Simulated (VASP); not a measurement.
**Ti2AlC under changes of volume**

One of the cells (14.127 Å³/atom); the others are scaled copies at fixed shape and fractional positions:

```xyz
8
Lattice="3.0777 0.0000 0.0000 -1.5388 2.6654 0.0000 0.0000 0.0000 13.7766" Properties=species:S:1:pos:R:3 pbc="T T T"
Ti    0.0000    1.7769    5.7309
Ti    1.5388    0.8885   12.6192
Ti    1.5388    0.8885    8.0457
Ti    0.0000    1.7769    1.1574
Al    1.5388    0.8885    3.4442
Al    0.0000    1.7769   10.3325
C     0.0000    0.0000    6.8883
C     0.0000    0.0000    0.0000
```

The cell comes from a database or a generator and needn't be the stable form of this composition.

| Item | Value |
| --- | --- |
| Program | VASP 6.6.1 |
| Functional | PBEsol |
| Potentials or basis | VASP PAW PBE potentials, release 64 (Ti_sv, Al, C) |
| Cutoff | 520 eV |
| k mesh | 10 × 10 × 2 |
| Occupations | fermi-dirac, width 0.05 eV |
| Spin | no spin polarisation |

| volume (Å³/atom) | energy over the lowest point (meV/atom) | pressure (GPa) | largest force (eV/Å) |
| --- | --- | --- | --- |
| 13.019 | ? | ? | ? |
| 13.296 | 3.53 | 3.9 | 0.063 |
| 13.573 | 0.00 | 0.2 | 0.142 |
| 14.127 | 10.50 | -6.1 | 0.508 |
| 14.404 | 23.41 | -8.8 | 0.671 |
| 14.680 | 40.77 | -11.3 | 0.823 |

Task: What does the run at 13.019 Å³/atom give?

Result: Energy over the lowest point 13.75 meV/atom; pressure 8.0 GPa; largest force 0.285 eV/Å.

Worked out: A Birch-Murnaghan fit of order 3 (a polynomial in V^(-2/3)) to the other rows has its minimum at 13.59 Å³/atom with B0 = V·E''(V) = 170 GPa and B' = 3.9 at fixed shape and positions, which overstates the stiffness. It gives 13.72 meV/atom at 13.019 Å³/atom, against the run's 13.75, and -dE/dV = 8.0 GPa, against 8.0.

Energies are extrapolated to zero smearing.

Caveats: the PAW data sets were made with another functional, which shifts forces and pressure a little.

Cost: 6 timed runs behind this (PBEsol equation of state; inputs of 8 atoms) took 75 s to 1.8 min of wall time each (median 84 s), on 2 MPI ranks of Intel Xeon Platinum 8259CL (Skylake/Cascade Lake). Launch command: `mpirun -np 2 vasp_std > vasp.out`. The hosts were shared with other jobs.
